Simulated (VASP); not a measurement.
AsP under changes of volume

One of the cells (19.952 Å³/atom); the others are scaled copies at fixed shape and fractional positions:

```
As P
1.0
     1.85484    1.07089    3.34830
    -1.85484    1.07089    3.34830
     0.00000   -2.14178    3.34830
As P
1 1
Direct
  0.77252 0.77252 0.77252
  0.22748 0.22748 0.22748
```

The cell comes from a database or a generator and needn't be the stable form of this composition.

```yaml
Program: VASP 6.6.1
Functional: PBE
Potentials_or_basis: VASP PAW PBE potentials, release 64 (As, P)
Cutoff: 520 eV
k_mesh: 9 × 9 × 9
Occupations: fermi-dirac, width 0.05 eV
Spin: no spin polarisation
```

| volume (Å³/atom) | energy over the lowest point (meV/atom) | pressure (GPa) | largest force (eV/Å) |
| --- | --- | --- | --- |
| 18.388 | 15.65 | 5.2 | 0.395 |
| 18.779 | ? | ? | ? |
| 19.170 | 0.00 | 1.4 | 0.113 |
| 19.952 | 1.18 | -1.7 | 0.129 |
| 20.344 | 7.05 | -3.1 | 0.238 |
| 20.735 | 16.02 | -4.3 | 0.339 |

Task: What does the run at 18.779 Å³/atom give?

Result: Energy over the lowest point 5.48 meV/atom; pressure 3.2 GPa; largest force 0.248 eV/Å.

Worked out: A Birch-Murnaghan fit of order 3 (a polynomial in V^(-2/3)) to the other rows has its minimum at 19.49 Å³/atom with B0 = V·E''(V) = 78 GPa and B' = 4.2 at fixed shape and positions, which overstates the stiffness. It gives 5.50 meV/atom at 18.779 Å³/atom, against the run's 5.48, and -dE/dV = 3.2 GPa, against 3.2.

Energies are extrapolated to zero smearing.

Run times: 6 timed runs behind this (PBE equation of state; inputs of 2 atoms) took 25 to 27 s of wall time each (median 25 s), on one MPI rank of Intel Xeon Platinum 8559C (Emerald Rapids). Launch command: `mpirun -np 1 vasp_std > vasp.out`. The hosts were shared, so the times are rough.
